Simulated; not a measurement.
Level of theory: DFT PBE, scalar-relativistic, plane waves, PAW. All cells share a 420 eV cutoff and Γ-centred k meshes spaced at most 0.3 Å⁻¹ (0.19 for metals, 2π included).

All energies are static (0 K, no zero-point motion). The comparison covers the computed candidates alone. The k mesh leaves about 4 meV/atom of noise in metals. No run is spin-polarised.

5 distinct structures were compared, and 2 of them are shown here.

Task: Order these relaxed structures of YC2 by energy, lowest first, with the energy over the lowest of them.
A.

```
Y C
1.0
     2.82110    0.00000    0.00000
    -1.41055    2.44314    0.00000
     0.00000    0.00000    9.25802
Y C
2 4
Direct
  0.33333 0.66667 0.25000
  0.66667 0.33333 0.75000
  0.33333 0.66667 0.52239
  0.66667 0.33333 0.02239
  0.33333 0.66667 0.97761
  0.66667 0.33333 0.47761
```

B.

```
Y C
1.0
    -1.83845    1.83845    3.09703
     1.83845   -1.83845    3.09703
     1.83845    1.83845   -3.09703
Y C
1 2
Direct
  0.00000 0.00000 0.00000
  0.39504 0.39504 0.00000
  0.60496 0.60496 0.00000
```

Result: B (0 meV/atom), A (961 meV/atom).

Run times: 10 of the runs behind this (PBE cell relaxation; inputs of 2 to 6 atoms) needed 13 to 98 s of wall time each (median 56 s), on one thread of Arm Neoverse V2 or Intel Xeon 6975P-C (Granite Rapids), where recorded. Some hosts were shared with other jobs. The program was a development build.
